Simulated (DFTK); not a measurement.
Write the native input for DFTK 0.8.2 that does the following.

```yaml
Task: band structure
Functional: PBE
Potentials_or_basis: dojo.nc.sr.pbe.v0_5.standard.upf (PBE)
Cutoff: 1143 eV
k_mesh: 8 × 8 × 8
Occupations: fermi-dirac, width 0.05 eV
Spin: no spin polarisation
Valence_electrons: Ca 10, F 7
SCF_tolerance_on_the_density: 1e-06
```

The system is CaF2 (Fluorite).

```
Ca F
1.0
     0.00000    2.73100    2.73100
     2.73100    0.00000    2.73100
     2.73100    2.73100    0.00000
Ca F
1 2
Direct
  0.00000 0.00000 0.00000
  0.75000 0.75000 0.75000
  0.25000 0.25000 0.25000
```

The input as run:

run.jl

```julia
using DFTK
using PseudoPotentialData
using Unitful, UnitfulAtomic
using LinearAlgebra, Printf
include("save.jl")
disable_threading()

# lattice vectors are the columns
lattice = austrip(1u"Å") * [           0.0          2.731          2.731;
                    2.731            0.0          2.731;
                    2.731          2.731            0.0]
symbols   = [:Ca, :F, :F]
positions = [[0.0, 0.0, 0.0],
             [0.75, 0.75, 0.75],
             [0.25, 0.25, 0.25]]
pseudopotentials = PseudoFamily("dojo.nc.sr.pbe.v0_5.standard.upf")
elements = Dict(s => ElementPsp(s, pseudopotentials) for s in unique(symbols))
atoms    = [elements[s] for s in symbols]

build_model(lattice, positions; symmetries=true) =
    model_DFT(lattice, atoms, positions;
              functionals=PBE(),
              temperature=austrip(0.05u"eV"),
              smearing=Smearing.FermiDirac(),
              symmetries)
Ecut  = 42.0  # hartree
kgrid = [8, 8, 8]
tol   = 1e-6
to_GPa = ustrip(uconvert(u"GPa", 1u"hartree/bohr^3"))

model = build_model(lattice, positions)
basis = PlaneWaveBasis(model; Ecut, kgrid)
display(basis)
scfres = self_consistent_field(basis;
                               tol,
                               nbandsalg=AdaptiveBands(model; n_bands_converge=17))
display(scfres.energies)
@printf "Fermi level: %.6f eV\n" ustrip(auconvert(u"eV", something(scfres.εF, NaN)))
forces = compute_forces_cart(scfres)
println("Forces (eV/Å)")
for (s, f) in zip(symbols, forces)
    @printf "%-3s %12.6f %12.6f %12.6f\n" s ustrip.(auconvert.(u"eV/Å", f))...
end
stress = compute_stresses_cart(scfres)
println("Stress (GPa)")
display(round.(stress * to_GPa; digits=4))
println("Levels at the first k-point (eV): ", round.(ustrip.(auconvert.(u"eV", scfres.eigenvalues[1][1:scfres.n_bands_converge])); digits=4))
save_scf!(scfres; forces, stress)

points = Dict("G" => [0.0, 0.0, 0.0], "K" => [0.375, 0.375, 0.75], "L" => [0.5, 0.5, 0.5], "U" => [0.625, 0.25, 0.625], "W" => [0.5, 0.25, 0.75], "X" => [0.5, 0.0, 0.5])
segments = [("G", "X", 7), ("X", "W", 4), ("W", "K", 3), ("K", "G", 7), ("G", "L", 6), ("L", "U", 4), ("U", "W", 3), ("W", "L", 5), ("L", "K", 4), ("U", "X", 3)]
kcoords = vcat([[points[a] + t * (points[b] - points[a]) for t in range(0, 1, n)] for (a, b, n) in segments]...)
bands = compute_bands(scfres, ExplicitKpoints(kcoords); n_bands=19, tol=1e-5)
for (k, ε) in zip(bands.basis.kpoints, bands.eigenvalues)
    @printf "%d %8.4f %8.4f %8.4f " k.spin k.coordinate...
    println(join([@sprintf("%9.4f", e) for e in ustrip.(auconvert.(u"eV", ε .- scfres.εF))]))
end
results["band_energies"] = rows(bands.eigenvalues); results["band_kpoints"] = rows(kcoords)
```

Potentials or basis: dojo.nc.sr.pbe.v0_5.standard.upf (PBE).

Run with:

```bash
$ julia --threads=1 run.jl  # save.jl only writes the numbers to a file and isn't shown; printed stress counts tension as positive; times include loading and compiling
```

It gave:

- Pressure: 1.9 GPa
- Band gap on the k mesh: 7.33 eV, indirect (least direct gap 7.59 eV)
- Band gap along the path: 7.33 eV, indirect (least direct gap 7.59 eV)

Wall time 2.1 min on 1 thread of Intel(R) Xeon(R) 6975P-C (Granite Rapids) (shared host), peak memory 1.9 GiB.
